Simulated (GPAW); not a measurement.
Set up this calculation in GPAW 26.7.0, as an ASE script.

```
Task                : relaxation of cell and atoms
Functional          : PBEsol
Potentials or basis : PAW data sets generated in the run's folder for this functional
Cutoff              : 800 eV
Basis               : pw
k mesh              : 8 × 8 × 8
Occupations         : fermi-dirac, width 0.05 eV
Spin                : no spin polarisation
Maxiter             : 150
Optimizer           : BFGS
Fmax                : 0.02 eV/Å
Max steps           : 60
Convergence         : density=1e-05 forces=0.0001
```

Li2Se:

```
Se Li
1.0
     0.00000    3.00250    3.00250
     3.00250    0.00000    3.00250
     3.00250    3.00250    0.00000
Se Li
1 2
Direct
  0.00000 0.00000 0.00000
  0.75000 0.75000 0.75000
  0.25000 0.25000 0.25000
```

These files were run (other wordings do the same):

run.py

```python
from ase import Atoms
from ase.filters import FrechetCellFilter
from ase.io import write
from ase.optimize import BFGS
from gpaw import GPAW, PW, setup_paths

setup_paths.insert(0, '.')

atoms = Atoms(['Se', 'Li', 'Li'],
              cell=[[0.0, 3.0025, 3.0025],
                    [3.0025, 0.0, 3.0025],
                    [3.0025, 3.0025, 0.0]],
              scaled_positions=[[0.0, 0.0, 0.0],
                                [0.75, 0.75, 0.75],
                                [0.25, 0.25, 0.25]],
              pbc=True)

calc = GPAW(mode=PW(800),
            xc='PBEsol',
            kpts={'size': (8, 8, 8), 'gamma': True},
            occupations={'name': 'fermi-dirac', 'width': 0.05},
            nbands=12,
            convergence={'density': 1e-05, 'forces': 0.0001},
            maxiter=150,
            txt='gpaw.txt')
atoms.calc = calc
opt = BFGS(FrechetCellFilter(atoms), trajectory='relax.traj', logfile='-')
done = opt.run(fmax=0.02, steps=60)
calc.write('gs.gpw')
write('result.traj', atoms)
print('Converged:', done)
print('Cell:', atoms.cell.cellpar().round(4))
print('Volume:', round(atoms.get_volume(), 4))
print(atoms.get_scaled_positions().round(5))
```

Potentials or basis: PAW data sets generated in the run's folder for this functional, pw.

Launch:

```sh
$ gpaw-setup -f PBEsol Li Se
$ OMP_NUM_THREADS=1 python run.py
```

It gave:

```
Relaxed volume                         : 17.58 Å³/atom
Relaxed cell                           : a = 4.209 Å, b = 4.209 Å, c = 4.209 Å, α = 60.00°, β = 60.00°, γ = 60.00°
Space group after relaxing (to 0.05 Å) : Fm-3m (No. 225)
Energy gained by relaxing              : 1.2 meV/atom
Ionic steps                            : 3
Pressure after relaxing                : 0.0 GPa
Band gap on the k mesh                 : 2.81 eV, indirect (least direct gap 3.35 eV)
```

Caveat: the real-space grid changes only in steps as the cell moves.

It took 54 s on 1 thread of Arm Neoverse V1 (shared host), peak memory 0.2 GiB.
